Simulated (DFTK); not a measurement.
# TiMo (Cmmm) in DFTK: notebook

One crystal, TiMo, is run at these levels: PBE; tasks: single point.

All numbers are computed with DFTK 0.8.2; they aren't measurements. Logs are shortened: lines on timing, memory, paths and dates and some standing lists are left out, and cuts for length are marked.

## (1) Starting point

It takes space group Cmmm (No. 65, orthorhombic). The conventional cell has a = 3.187 Å, b = 4.721 Å, c = 4.251 Å, α = 90.00°, β = 90.00°, γ = 90.00°. Around Mo (site symmetry mmm) lie 4 Ti at 2.66 Å and 4 Mo at 2.85 Å. Around Ti (site symmetry mmm) lie 4 Mo at 2.66 Å and 4 Ti at 2.85 Å.

The cell comes from a database or a generator and needn't be the stable form of this composition.

## (2) Single point, PBE

File run.jl:

```julia
using DFTK
using PseudoPotentialData
using Unitful, UnitfulAtomic
using LinearAlgebra, Printf
include("save.jl")
disable_threading()

# lattice vectors are the columns
lattice = austrip(1u"Å") * [      1.593572       1.593572            0.0;
            -2.3604228448   2.3604228448            0.0;
                      0.0            0.0   4.2507215034]
symbols   = [:Mo, :Ti]
positions = [[0.0, 0.0, 0.0],
             [0.5, 0.5, 0.5]]
pseudopotentials = PseudoFamily("dojo.nc.sr.pbe.v0_4_1.standard.upf")
elements = Dict(s => ElementPsp(s, pseudopotentials) for s in unique(symbols))
atoms    = [elements[s] for s in symbols]

build_model(lattice, positions; symmetries=true) =
    model_DFT(lattice, atoms, positions;
              functionals=PBE(),
              temperature=austrip(0.1u"eV"),
              smearing=Smearing.FermiDirac(),
              symmetries)
Ecut  = 42.0  # hartree
kgrid = [10, 10, 6]
tol   = 1e-6
to_GPa = ustrip(uconvert(u"GPa", 1u"hartree/bohr^3"))

model = build_model(lattice, positions)
basis = PlaneWaveBasis(model; Ecut, kgrid)
display(basis)
scfres = self_consistent_field(basis;
                               tol,
                               nbandsalg=AdaptiveBands(model; n_bands_converge=18))
display(scfres.energies)
@printf "Fermi level: %.6f eV\n" ustrip(auconvert(u"eV", something(scfres.εF, NaN)))
forces = compute_forces_cart(scfres)
println("Forces (eV/Å)")
for (s, f) in zip(symbols, forces)
    @printf "%-3s %12.6f %12.6f %12.6f\n" s ustrip.(auconvert.(u"eV/Å", f))...
end
stress = compute_stresses_cart(scfres)
println("Stress (GPa)")
display(round.(stress * to_GPa; digits=4))
println("Levels at the first k-point (eV): ", round.(ustrip.(auconvert.(u"eV", scfres.eigenvalues[1][1:scfres.n_bands_converge])); digits=4))
save_scf!(scfres; forces, stress)
```

Potentials or basis: dojo.nc.sr.pbe.v0_4_1.standard.upf (PBE).

Started as:

```sh
$ julia --threads=1 run.jl  # save.jl only writes the numbers to a file and isn't shown; printed stress counts tension as positive; times include loading and compiling
```

The program printed:

```text
PlaneWaveBasis discretization:

    Ecut                 : 42.0 Ha
    fft_size             : (36, 36, 50), 64800 total points
    kgrid                : MonkhorstPack([10, 10, 6])
    num.   red. kpoints  : 600
    num. irred. kpoints  : 124

    Discretized Model(gga_x_pbe+gga_c_pbe, 3D):
        lattice (in Bohr)    : [3.01141   , 3.01141   , 0         ]
                               [-4.46055  , 4.46055   , 0         ]
                               [0         , 0         , 8.0327    ]
        unit cell volume     : 215.8 Bohr³

        atoms                : MoTi
        pseudopot. family    : PseudoFamily("dojo.nc.sr.pbe.v0_4_1.standard.upf")

        num. electrons       : 26
        spin polarization    : none
        temperature          : 0.0036749 Ha
        smearing             : DFTK.Smearing.FermiDirac()

        terms                : Kinetic()
                               AtomicLocal()
                               AtomicNonlocal()
                               Ewald(nothing)
                               PspCorrection()
                               Hartree()
                               Xc(gga_x_pbe, gga_c_pbe)
                               Entropy()
n     Energy            log10(ΔE)   log10(Δρ)   Diag   Δtime
---   ---------------   ---------   ---------   ----   ------
  1   -129.3836672749                   -0.55    5.1    18.5s
  2   -129.6256428622       -0.62       -0.91    2.0    10.7s
  3   -129.6390975577       -1.87       -1.37    3.1    12.6s
  4   -129.6410905508       -2.70       -1.89    2.0    9.10s
  5   -129.6411912642       -4.00       -2.47    2.0    9.52s
  6   -129.6412048384       -4.87       -3.06    2.7    10.9s
  7   -129.6412052577       -6.38       -3.51    2.0    9.60s
  8   -129.6412053338       -7.12       -4.22    2.3    10.1s
  9   -129.6412053384       -8.34       -4.80    2.9    10.9s
 10   -129.6412053386       -9.67       -5.14    2.3    10.5s
 11   -129.6412053387      -10.19       -5.81    2.1    9.92s
 12   -129.6412053387      -11.71       -6.26    2.3    10.6s
Energy breakdown (in Ha):
    Kinetic             45.8570580
    AtomicLocal         -87.4447777
    AtomicNonlocal      9.1603253
    Ewald               -102.7018162
    PspCorrection       3.6913769
    Hartree             20.8687345
    Xc                  -19.0693813
    Entropy             -0.0027251

    total               -129.641205338688
Fermi level: 13.464576 eV
Forces (eV/Å)
Mo      0.000000     0.000000    -0.000000
Ti      0.000000    -0.000000    -0.000000
Stress (GPa)
3×3 StaticArraysCore.SMatrix{3, 3, Float64, 9} with indices SOneTo(3)×SOneTo(3):
 -0.1349  -0.0      0.0
 -0.0      1.5828   0.0
  0.0      0.0     -1.6201
Levels at the first k-point (eV): [-46.8677, -42.8698, -21.1601, -20.6673, -20.5073, -18.9222, -18.9135, -18.8726, 7.1776, 9.694, 11.7525, 13.0113, 13.4666, 14.5584, 15.8143, 15.8523, 16.1927, 16.3952]
```

Wall time 4.1 min (1 thread of Intel Xeon 6975P-C (Granite Rapids), shared host); peak memory 2.5 GiB.

Results:

```
Free energy            : -3527.7169 eV
Pressure               : 0.1 GPa
Band gap on the k mesh : none (metal or under the smearing width)
```

Stress tensor (GPa, compression positive):
```
 0.13  0.00  0.00
 0.00 -1.58  0.00
 0.00  0.00  1.62
```

Levels at points of the mesh, in eV from the Fermi level:
```
              k point  band 10  band 11  band 12  band 13  band 14  band 15  band 16  band 17
   (0.00, 0.00, 0.00)    -3.77    -1.71    -0.45     0.00     1.09     2.35     2.39     2.73
  (-0.50, 0.00, 0.00)    -1.89    -1.77    -1.34    -0.24     0.12     1.68     2.44     3.08
 (-0.50, -0.50, 0.00)    -3.52    -3.22    -1.84     0.99     3.25     3.68     3.70     4.31
  (0.00, 0.00, -0.50)    -3.77    -1.25    -0.36     0.37     0.89     1.24     1.53     2.12
 (-0.50, 0.00, -0.50)    -3.69    -1.79    -1.18     1.55     2.04     2.65     2.69     3.20
(-0.50, -0.50, -0.50)    -2.75    -1.53    -1.13     0.08     1.13     1.29     1.96     4.01
```

## (3) Single point, PBE

Changes to run.jl since step 2:

```diff
@@ -22,3 +22,3 @@
               temperature=austrip(0.1u"eV"),
-              smearing=Smearing.FermiDirac(),
+              smearing=Smearing.Gaussian(),
               symmetries)
```

Potentials or basis: dojo.nc.sr.pbe.v0_4_1.standard.upf (PBE).

Started as:

```sh
$ julia --threads=1 run.jl  # save.jl only writes the numbers to a file and isn't shown; printed stress counts tension as positive; times include loading and compiling
```

The program printed:

```text
PlaneWaveBasis discretization:

    Ecut                 : 42.0 Ha
    fft_size             : (36, 36, 50), 64800 total points
    kgrid                : MonkhorstPack([10, 10, 6])
    num.   red. kpoints  : 600
    num. irred. kpoints  : 124

    Discretized Model(gga_x_pbe+gga_c_pbe, 3D):
        lattice (in Bohr)    : [3.01141   , 3.01141   , 0         ]
                               [-4.46055  , 4.46055   , 0         ]
                               [0         , 0         , 8.0327    ]
        unit cell volume     : 215.8 Bohr³

        atoms                : MoTi
        pseudopot. family    : PseudoFamily("dojo.nc.sr.pbe.v0_4_1.standard.upf")

        num. electrons       : 26
        spin polarization    : none
        temperature          : 0.0036749 Ha
        smearing             : DFTK.Smearing.Gaussian()

        terms                : Kinetic()
                               AtomicLocal()
                               AtomicNonlocal()
                               Ewald(nothing)
                               PspCorrection()
                               Hartree()
                               Xc(gga_x_pbe, gga_c_pbe)
                               Entropy()
n     Energy            log10(ΔE)   log10(Δρ)   Diag   Δtime
---   ---------------   ---------   ---------   ----   ------
  1   -129.3837882150                   -0.55    5.1    18.2s
  2   -129.6246698530       -0.62       -0.91    2.0    10.1s
  3   -129.6379393242       -1.88       -1.36    3.1    12.4s
  4   -129.6399364298       -2.70       -1.88    2.0    9.12s
  5   -129.6400451605       -3.96       -2.45    2.0    9.21s
  6   -129.6400596659       -4.84       -3.05    2.7    10.5s
  7   -129.6400600921       -6.37       -3.48    2.0    9.31s
  8   -129.6400601855       -7.03       -4.20    2.4    9.73s
  9   -129.6400601910       -8.26       -4.81    2.9    10.8s
 10   -129.6400601911       -9.72       -5.14    2.4    10.5s
 11   -129.6400601912      -10.34       -5.78    2.0    9.44s
 12   -129.6400601912      -11.56       -6.24    2.2    10.4s
Energy breakdown (in Ha):
    Kinetic             45.8540358
    AtomicLocal         -87.4429364
    AtomicNonlocal      9.1607495
    Ewald               -102.7018162
    PspCorrection       3.6913769
    Hartree             20.8681407
    Xc                  -19.0692127
    Entropy             -0.0003979

    total               -129.640060191191
Fermi level: 13.467783 eV
Forces (eV/Å)
Mo      0.000000    -0.000000    -0.000000
Ti      0.000000    -0.000000    -0.000000
Stress (GPa)
3×3 StaticArraysCore.SMatrix{3, 3, Float64, 9} with indices SOneTo(3)×SOneTo(3):
  0.0317  -0.0      0.0
 -0.0      1.4598   0.0
  0.0      0.0     -0.9386
Levels at the first k-point (eV): [-46.8597, -42.8809, -21.1541, -20.6603, -20.4992, -18.9332, -18.9216, -18.8836, 7.1778, 9.6949, 11.7561, 13.0113, 13.4673, 14.5524, 15.8207, 15.8507, 16.1929, 16.387]
```

It took 4.1 min on 1 thread of Intel Xeon 6975P-C (Granite Rapids), shared host; peak memory 2.5 GiB.

Results:

* Free energy: -3527.6858 eV
* Pressure: -0.2 GPa
* Band gap on the k mesh: none (metal or under the smearing width)

## (4) Single point, PBE

Changes to run.jl since step 3:

```diff
@@ -22,3 +22,3 @@
               temperature=austrip(0.1u"eV"),
-              smearing=Smearing.Gaussian(),
+              smearing=Smearing.MarzariVanderbilt(),
               symmetries)
```

Potentials or basis: dojo.nc.sr.pbe.v0_4_1.standard.upf (PBE).

Started as:

```sh
$ julia --threads=1 run.jl  # save.jl only writes the numbers to a file and isn't shown; printed stress counts tension as positive; times include loading and compiling
```

The program printed:

```text
PlaneWaveBasis discretization:

    Ecut                 : 42.0 Ha
    fft_size             : (36, 36, 50), 64800 total points
    kgrid                : MonkhorstPack([10, 10, 6])
    num.   red. kpoints  : 600
    num. irred. kpoints  : 124

    Discretized Model(gga_x_pbe+gga_c_pbe, 3D):
        lattice (in Bohr)    : [3.01141   , 3.01141   , 0         ]
                               [-4.46055  , 4.46055   , 0         ]
                               [0         , 0         , 8.0327    ]
        unit cell volume     : 215.8 Bohr³

        atoms                : MoTi
        pseudopot. family    : PseudoFamily("dojo.nc.sr.pbe.v0_4_1.standard.upf")

        num. electrons       : 26
        spin polarization    : none
        temperature          : 0.0036749 Ha
        smearing             : DFTK.Smearing.MarzariVanderbilt()

        terms                : Kinetic()
                               AtomicLocal()
                               AtomicNonlocal()
                               Ewald(nothing)
                               PspCorrection()
                               Hartree()
                               Xc(gga_x_pbe, gga_c_pbe)
                               Entropy()
n     Energy            log10(ΔE)   log10(Δρ)   Diag   Δtime
---   ---------------   ---------   ---------   ----   ------
  1   -129.3835481659                   -0.55    5.1    18.0s
  2   -129.6245401723       -0.62       -0.91    2.0    9.84s
  3   -129.6377256842       -1.88       -1.36    3.1    12.2s
  4   -129.6397351226       -2.70       -1.88    2.0    8.95s
  5   -129.6398422744       -3.97       -2.44    2.0    8.94s
  6   -129.6398572985       -4.82       -3.04    2.7    10.4s
  7   -129.6398577380       -6.36       -3.48    2.0    9.22s
  8   -129.6398578335       -7.02       -4.20    2.3    9.52s
  9   -129.6398578394       -8.23       -4.83    2.9    10.5s
 10   -129.6398578396       -9.70       -5.15    2.4    10.5s
 11   -129.6398578396      -10.29       -5.78    2.0    9.45s
 12   -129.6398578396      -11.40       -6.22    2.4    10.2s
Energy breakdown (in Ha):
    Kinetic             45.8536659
    AtomicLocal         -87.4428092
    AtomicNonlocal      9.1607732
    Ewald               -102.7018162
    PspCorrection       3.6913769
    Hartree             20.8681598
    Xc                  -19.0692009
    Entropy             -0.0000075

    total               -129.639857839617
Fermi level: 13.467164 eV
Forces (eV/Å)
Mo      0.000000     0.000000    -0.000000
Ti      0.000000    -0.000000     0.000000
Stress (GPa)
3×3 StaticArraysCore.SMatrix{3, 3, Float64, 9} with indices SOneTo(3)×SOneTo(3):
  0.0128  -0.0      0.0
 -0.0      1.5873   0.0
  0.0      0.0     -0.9339
Levels at the first k-point (eV): [-46.8585, -42.8824, -21.1524, -20.6597, -20.4981, -18.9342, -18.9223, -18.8858, 7.1779, 9.6954, 11.7561, 13.0118, 13.4673, 14.5513, 15.8219, 15.8501, 16.193, 16.3855]
```

It took 4 min on 1 thread of Intel Xeon 6975P-C (Granite Rapids), shared host; peak memory 2.5 GiB.

What came out:

```
Free energy            : -3527.6802 eV
Pressure               : -0.2 GPa
Band gap on the k mesh : none (metal or under the smearing width)
```

Stress tensor (GPa, compression positive):
```
-0.01  0.00  0.00
 0.00 -1.59  0.00
 0.00  0.00  0.93
```

Levels at points of the mesh, in eV from the Fermi level:
```csv
k point,band 9,band 10,band 11,band 12,band 13,band 14,band 15,band 16,band 17,band 18
"(0.00, 0.00, 0.00)",-6.29,-3.77,-1.71,-0.46,0.00,1.08,2.35,2.38,2.73,2.92
"(-0.50, 0.00, 0.00)",-3.20,-1.88,-1.78,-1.34,-0.25,0.12,1.69,2.43,3.08,3.30
"(-0.50, -0.50, 0.00)",-4.06,-3.52,-3.22,-1.84,0.99,3.24,3.68,3.69,4.31,4.60
"(0.00, 0.00, -0.50)",-4.46,-3.77,-1.24,-0.36,0.36,0.88,1.24,1.54,2.11,2.16
"(-0.50, 0.00, -0.50)",-3.78,-3.69,-1.79,-1.18,1.55,2.04,2.65,2.68,3.19,3.22
"(-0.50, -0.50, -0.50)",-3.22,-2.74,-1.54,-1.14,0.09,1.13,1.28,1.95,4.00,4.26
```

## (5) Single point, PBE

Changes to run.jl since step 4:

```diff
@@ -22,3 +22,3 @@
               temperature=austrip(0.1u"eV"),
-              smearing=Smearing.MarzariVanderbilt(),
+              smearing=Smearing.MethfesselPaxton(1),
               symmetries)
```

Started as:

```sh
$ julia --threads=1 run.jl  # save.jl only writes the numbers to a file and isn't shown; printed stress counts tension as positive; times include loading and compiling
```

It took 4.8 min on 1 thread of Intel Xeon 6975P-C (Granite Rapids), shared host; peak memory 2.5 GiB.

Results (log left out):

* Free energy: -3527.6803 eV
* Pressure: -0.2 GPa
* Band gap on the k mesh: none (metal or under the smearing width)

Stress tensor (GPa, compression positive):
```
-0.02  0.00  0.00
 0.00 -1.46  0.00
 0.00  0.00  0.80
```

Levels at points of the mesh, in eV from the Fermi level:
```csv
k point,band 10,band 11,band 12,band 13,band 14,band 15,band 16,band 17
"(0.00, 0.00, 0.00)",-3.77,-1.71,-0.46,0.00,1.09,2.36,2.38,2.73
"(-0.50, 0.00, 0.00)",-1.88,-1.78,-1.34,-0.25,0.12,1.69,2.43,3.08
"(-0.50, -0.50, 0.00)",-3.52,-3.22,-1.84,0.99,3.24,3.68,3.69,4.31
"(0.00, 0.00, -0.50)",-3.77,-1.24,-0.36,0.36,0.88,1.24,1.54,2.11
"(-0.50, 0.00, -0.50)",-3.69,-1.79,-1.18,1.55,2.04,2.65,2.69,3.19
"(-0.50, -0.50, -0.50)",-2.74,-1.54,-1.14,0.09,1.13,1.28,1.95,4.00
```

## (6) Single point, PBE

Changes to run.jl since step 5:

```diff
@@ -22,3 +22,3 @@
               temperature=austrip(0.1u"eV"),
-              smearing=Smearing.MethfesselPaxton(1),
+              smearing=Smearing.MethfesselPaxton(2),
               symmetries)
```

Potentials or basis: dojo.nc.sr.pbe.v0_4_1.standard.upf (PBE).

Started as:

```sh
$ julia --threads=1 run.jl  # save.jl only writes the numbers to a file and isn't shown; printed stress counts tension as positive; times include loading and compiling
```

It took 4 min on 1 thread of Intel Xeon 6975P-C (Granite Rapids), shared host; peak memory 2.5 GiB.

Results (log left out):

```yaml
Free_energy: -3527.6804 eV
Pressure: -0.2 GPa
Band_gap_on_the_k_mesh: none (metal or under the smearing width)
```

Stress tensor (GPa, compression positive):
```
 0.04  0.00  0.00
 0.00 -1.53  0.00
 0.00  0.00  0.83
```

Levels at points of the mesh, in eV from the Fermi level:
```
              k point  band 9  band 10  band 11  band 12  band 13  band 14  band 15  band 16  band 17  band 18
   (0.00, 0.00, 0.00)   -6.29    -3.77    -1.71    -0.45     0.00     1.09     2.36     2.39     2.73     2.92
  (-0.50, 0.00, 0.00)   -3.20    -1.88    -1.77    -1.34    -0.25     0.12     1.69     2.43     3.08     3.31
 (-0.50, -0.50, 0.00)   -4.06    -3.52    -3.22    -1.84     0.99     3.25     3.68     3.70     4.31     4.60
  (0.00, 0.00, -0.50)   -4.46    -3.77    -1.24    -0.35     0.36     0.88     1.24     1.54     2.11     2.16
 (-0.50, 0.00, -0.50)   -3.78    -3.69    -1.79    -1.18     1.55     2.04     2.66     2.69     3.19     3.22
(-0.50, -0.50, -0.50)   -3.22    -2.74    -1.54    -1.14     0.09     1.14     1.28     1.95     4.00     4.26
```

## (7) The runs side by side

| smearing | gap on the mesh (eV) | pressure (GPa) |
| --- | --- | --- |
| fermi-dirac 0.1 eV | none | 0.1 |
| gaussian 0.1 eV | none | -0.2 |
| cold 0.1 eV | none | -0.2 |
| methfessel-paxton order 1 0.1 eV | none | -0.2 |
| methfessel-paxton order 2 0.1 eV | none | -0.2 |

Alike in all rows: task single point; level PBE; potentials or basis dojo.nc.sr.pbe.v0_4_1.standard.upf (PBE); no spin polarisation; cell as given; k mesh 10 × 10 × 6; cutoff (eV) 1143.

Every run on the cell as given and a fine mesh finds a metal.

Absolute energies hang on the potentials; compare differences alone.
